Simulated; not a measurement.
VH:

```xyz
2
Lattice="0.0000 1.9638 1.9638 1.9638 0.0000 1.9638 1.9638 1.9638 0.0000" Properties=species:S:1:pos:R:3 pbc="T T T"
V     0.0000    0.0000    0.0000
H     1.9638    1.9638    1.9638
```

The cell comes from a database or a generator and needn't be the stable form of this composition.

Program: an electronic-structure code. Alike in all runs: task single point; level PBE; potentials or basis built-in PAW; cell as given; k mesh 10 × 10 × 10; cutoff (eV) 420; smearing fermi-dirac 0.05 eV.

Order these runs on this cell by their pressure, lowest first.
A. spin collinear, ferromagnetic start; fixed moment (μB) 2.0
B. spin collinear, program default start; fixed moment (μB) 0.0
C. spin collinear, ferromagnetic start; fixed moment (μB) 3.0
D. spin collinear, ferromagnetic start; fixed moment (μB) 1.5
E. spin collinear, ferromagnetic start; fixed moment (μB) 2.5

B (2.8 GPa), D (10.4 GPa), A (16.4 GPa), E (25.1 GPa), C (37.0 GPa).

Caveats: the total moment is fixed, so each spin has its own Fermi level; the thresholds are loose for stress; the pressure on the cell as given is tens of GPa (some runs).

Time and hardware: 5 timed runs behind this (PBE single point; inputs of 2 atoms) took 0.43 to 0.96 s of wall time each (median 0.76 s), on 2 threads of Arm Neoverse V2. The hosts were shared, and the program was a development build.
